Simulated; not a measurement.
# MnS2: a series of runs, part 3 of 3

Runs on MnS2, each read by itself: gap and moments.

DFT PBE, scalar-relativistic, plane waves, PAW. Earlier steps stand in the parts before.

## Step 6: T2

Input file input.yaml:

```yaml
crystal:
  lattice:
    - [6.097, -6.097, 0.0]
    - [0.0, 6.097, -6.097]
    - [6.097, 0.0, 6.097]
  atoms:
    - { symbol: Mn, position: [0.0, 0.0, 0.0], spin: 5.0 }
    - { symbol: Mn, position: [0.5, 0.5, 0.5], spin: -5.0 }
    - { symbol: Mn, position: [0.0, 0.0, 0.5], spin: -5.0 }
    - { symbol: Mn, position: [0.5, 0.5, 0.0], spin: 5.0 }
    - { symbol: Mn, position: [0.0, 0.5, 0.5], spin: -5.0 }
    - { symbol: Mn, position: [0.5, 0.0, 0.0], spin: 5.0 }
    - { symbol: Mn, position: [0.0, 0.5, 0.0], spin: 5.0 }
    - { symbol: Mn, position: [0.5, 0.0, 0.5], spin: -5.0 }
    - { symbol: S, position: [0.2994, 0.7006, 0.1018] }
    - { symbol: S, position: [0.7994, 0.2006, 0.6018] }
    - { symbol: S, position: [0.2994, 0.8982, 0.7994] }
    - { symbol: S, position: [0.7994, 0.3982, 0.2994] }
    - { symbol: S, position: [0.1018, 0.2006, 0.7994] }
    - { symbol: S, position: [0.6018, 0.7006, 0.2994] }
    - { symbol: S, position: [0.2994, 0.2006, 0.2994] }
    - { symbol: S, position: [0.7994, 0.7006, 0.7994] }
    - { symbol: S, position: [0.2006, 0.7994, 0.3982] }
    - { symbol: S, position: [0.7006, 0.2994, 0.8982] }
    - { symbol: S, position: [0.2006, 0.6018, 0.7006] }
    - { symbol: S, position: [0.7006, 0.1018, 0.2006] }
    - { symbol: S, position: [0.3982, 0.2994, 0.7006] }
    - { symbol: S, position: [0.8982, 0.7994, 0.2006] }
    - { symbol: S, position: [0.2006, 0.2994, 0.2006] }
    - { symbol: S, position: [0.7006, 0.7994, 0.7006] }
magnetization:
  spin_polarized: true
scf:
  occupations: { method: gaussian, width: 0.02 }
output:
  forces: true
  stress: true
  populations: true
hamiltonian:
  xc: pbe
kpoints:
  mp_grid: { grid: [3, 3, 3] }
```

The run is started by

```
dft run input.yaml --threads 8 --pin off --max-ram 16384MiB --backend cpu --events-out ev --progress --plain --runs-dir out
```

Standard output, shortened:

```text
Warning: RAYON_NUM_THREADS=8 ignored (pool sized by the plan → 8); use --threads N
[...]
Pseudopotentials: kind: paw
Pseudopotential: Mn, paw, valence charge 15, recommended cutoff 420 eV (normal), Mn.paw
Pseudopotential: S, paw, valence charge 6, recommended cutoff 420 eV (normal), S.paw
Functional definition: PBE
[...]
Crystal: 24 atoms, lattice volume = 453.293 Å³
Basis set: ecut = 420 eV, 8801 PW (Γ), exchange–correlation on 120×120×120 points (8 copies of the dense FFT grid, shifted against one another)
[...]
WARN: an SCF from antiferromagnetic starting moments (-5.00, -5.00, 5.00, 5.00, 5.00, 5.00, -5.00, -5.00, 0.00, 0.00, 0.00, 0.00, 0.00, 0.00, 0.00, 0.00, 0.00, 0.00, 0.00, 0.00, 0.00, 0.00, 0.00, 0.00 Bohr magnetons, atom by atom) was not made, by what the run has read of turns of its [...]
     5     Mn     14.0055     4.4021
     6     Mn     14.0055     4.4021
     7     Mn     14.0055    -4.4021
     8      S      6.3883     0.0995
     9      S      6.3883    -0.0995
    10      S      6.3795     0.0338
    11      S      6.3795    -0.0338
    12      S      6.3795     0.0338
    13      S      6.3795    -0.0338
    14      S      6.3795    -0.0338
    15      S      6.3795     0.0338
    16      S      6.3883    -0.0995
    17      S      6.3883     0.0995
    18      S      6.3795    -0.0338
    19      S      6.3795     0.0338
    20      S      6.3795    -0.0338
    21      S      6.3795     0.0338
    22      S      6.3795     0.0338
    23      S      6.3795    -0.0338
  spilling = 0.008574 (of n_electrons = 216.000000)
```

Caution: the run may have ended on a state that is not the lowest.

It took 11 s on 8 threads of Arm Neoverse V2, shared host; peak memory 2.4 GiB.

## Step 7: Fm2

input.yaml: that of step 6 with these lines changed.

```diff
@@ -7,9 +7,9 @@
     - { symbol: Mn, position: [0.0, 0.0, 0.0], spin: 5.0 }
-    - { symbol: Mn, position: [0.5, 0.5, 0.5], spin: -5.0 }
-    - { symbol: Mn, position: [0.0, 0.0, 0.5], spin: -5.0 }
+    - { symbol: Mn, position: [0.5, 0.5, 0.5], spin: 5.0 }
+    - { symbol: Mn, position: [0.0, 0.0, 0.5], spin: 5.0 }
     - { symbol: Mn, position: [0.5, 0.5, 0.0], spin: 5.0 }
-    - { symbol: Mn, position: [0.0, 0.5, 0.5], spin: -5.0 }
+    - { symbol: Mn, position: [0.0, 0.5, 0.5], spin: 5.0 }
     - { symbol: Mn, position: [0.5, 0.0, 0.0], spin: 5.0 }
     - { symbol: Mn, position: [0.0, 0.5, 0.0], spin: 5.0 }
-    - { symbol: Mn, position: [0.5, 0.0, 0.5], spin: -5.0 }
+    - { symbol: Mn, position: [0.5, 0.0, 0.5], spin: 5.0 }
     - { symbol: S, position: [0.2994, 0.7006, 0.1018] }
```

The run is started by

```
dft run input.yaml --threads 8 --pin off --max-ram 16384MiB --backend cpu --events-out ev --progress --plain --runs-dir out
```

Standard output, shortened:

```text
Warning: RAYON_NUM_THREADS=8 ignored (pool sized by the plan → 8); use --threads N
[...]
[... 4 set-up lines as earlier in the session ...]
[...]
Crystal: 24 atoms, lattice volume = 453.293 Å³
Basis set: ecut = 420 eV, 8801 PW (Γ), exchange–correlation on 120×120×120 points (8 copies of the dense FFT grid, shifted against one another)
[...]
WARN: an SCF from antiferromagnetic starting moments (-5.00, -5.00, -5.00, -5.00, 5.00, 5.00, 5.00, 5.00, 0.00, 0.00, 0.00, 0.00, 0.00, 0.00, 0.00, 0.00, 0.00, 0.00, 0.00, 0.00, 0.00, 0.00, 0.00, 0.00 Bohr magnetons, atom by atom) was not made, by what the run has read of turns of its [...]
     5     Mn     13.9574     4.5281
     6     Mn     13.9574     4.5281
     7     Mn     13.9574     4.5281
     8      S      6.4053     0.1667
     9      S      6.4053     0.1667
    10      S      6.4053     0.1667
    11      S      6.4053     0.1667
    12      S      6.4053     0.1667
    13      S      6.4053     0.1667
    14      S      6.4053     0.1667
    15      S      6.4053     0.1667
    16      S      6.4053     0.1667
    17      S      6.4053     0.1667
    18      S      6.4053     0.1667
    19      S      6.4053     0.1667
    20      S      6.4053     0.1667
    21      S      6.4053     0.1667
    22      S      6.4053     0.1667
    23      S      6.4053     0.1667
  spilling = 0.008595 (of n_electrons = 216.000000)
```

Caution: the run may have ended on a state that is not the lowest.

Run time: 10 s. Hardware: 8 threads of Arm Neoverse V2, shared host; peak memory 2.3 GiB.

## Step 8: The runs at a glance

This closing draws on all 3 parts.

| step | level | volume (Å³/atom) | pressure (GPa) | gap on the mesh (eV) | largest spin moment (μB) | time |
| --- | --- | --- | --- | --- | --- | --- |
| 2 | PBE, scalar-relativistic | 18.887 | 0.4 | metal | 4.24 | 43 s |
| 3 | PBE, scalar-relativistic | 18.887 | -1.8 | metal | 4.12 | 45 s |
| 4 | PBE, scalar-relativistic | 18.887 | -1.8 | 0.48 | 4.11 | 36 s |
| 5 | PBE, scalar-relativistic | 18.887 | -1.8 | 0.48 | 4.11 | 39 s |
| 6 | PBE, scalar-relativistic | 18.887 | -1.4 | 0.67 | 4.14 | 11 s |
| 7 | PBE, scalar-relativistic | 18.887 | 0.6 | metal | 4.26 | 10 s |

Each row holds for the state that its run reached, which need not be the ground state, so the rows aren't joined into a trend here.

These are semilocal Kohn-Sham gaps, which aren't the measured quantity. Such gaps usually fall short of the measured ones.
